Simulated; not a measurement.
## KH under compression and expansion

Space group Fm-3m (No. 225). a = 5.700 Å, b = 5.700 Å, c = 5.700 Å, α = 90.00°, β = 90.00°, γ = 90.00°
| atom | site | symmetry | x | y | z |
| --- | --- | --- | --- | --- | --- |
| K | 4a | m-3m | 0.0000 | 0.0000 | 0.0000 |
| H | 4b | m-3m | 0.5000 | 0.0000 | 0.0000 |

The runs use the primitive cell with vectors (0.000, 2.850, 2.850), (2.850, 0.000, 2.850), (2.850, 2.850, 0.000) Å, to which the k mesh refers.

The structure is cubic, space group Fm-3m (No. 225). Conventional cell: a = 5.700 Å, b = 5.700 Å, c = 5.700 Å, α = 90.00°, β = 90.00°, γ = 90.00°. K (site symmetry m-3m) is surrounded by 6 H at 2.85 Å. Around H (site symmetry m-3m) lie 6 K at 2.85 Å.

The cell is COD entry 9008653, as deposited and not checked against the literature; nothing was relaxed.

Levels of theory: DFT, PBE, all-electron LAPW, scalar-relativistic; DFT, PBE, PAW with the program's default frozen-core files, scalar-relativistic.

For LAPW: a Γ-centred 7×7×7 k mesh, Fermi–Dirac smearing of 0.02 eV, basis error target 0.25 meV/atom, no spin polarisation. PAW takes a cutoff of 420 eV at this cell. The runs share mesh, smearing and spin set-up. Plane-wave (PAW) pressures include the program's estimate of the Pulay term.

The cell above is scaled evenly, with fractional coordinates and shape held.

| V/V(cell) | V (Å³/atom) | P, LAPW (GPa) | P, PAW (GPa) | gap on the k mesh, LAPW (eV) | free energy over the lowest listed, PAW (meV/atom) |
| --- | --- | --- | --- | --- | --- |
| 0.9500 | 21.992 | ? | ? | ? | ? |
| 0.9750 | 22.570 | 0.34 | 0.34 | 3.70 | 0.6 |
| 1.0000 | 23.149 | -0.02 | -0.02 | 3.68 | 0.0 |
| 1.0250 | 23.728 | -0.34 | -0.34 | 3.67 | 0.7 |
| 1.0500 | 24.307 | -0.63 | -0.63 | 3.65 | 2.4 |

Problem. Fill in the row V/V(cell) = 0.9500.

Solution. P, LAPW (GPa) = 0.75, P, PAW (GPa) = 0.75, gap on the k mesh, LAPW (eV) = 3.71, free energy over the lowest listed, PAW (meV/atom) = 2.5.

Problem. What do Birch–Murnaghan fits to the pressures give?

Solution. LAPW: V0 = 23.11 Å³/atom, B0 = 14 GPa, B0′ = 3.8; PAW: V0 = 23.12 Å³/atom, B0 = 14 GPa, B0′ = 3.8.

PAW's V0 lies 0.02 % from the all-electron value and its B0 -0.1 %. Symmetry fixes shape and coordinates here, so this is the relaxed modulus.

Time and hardware: 10 timed runs behind this (inputs of 2 atoms) took 0.81 to 4.5 s of wall time each (median 1 s), on one thread of Intel Xeon 6975P-C (Granite Rapids). Launch command: `dft run input.yaml --threads 1 --pin off --max-ram 2048MiB --backend cpu --events-out ev --progress --plain --runs-dir out`. The hosts were shared, and the program was a development build.
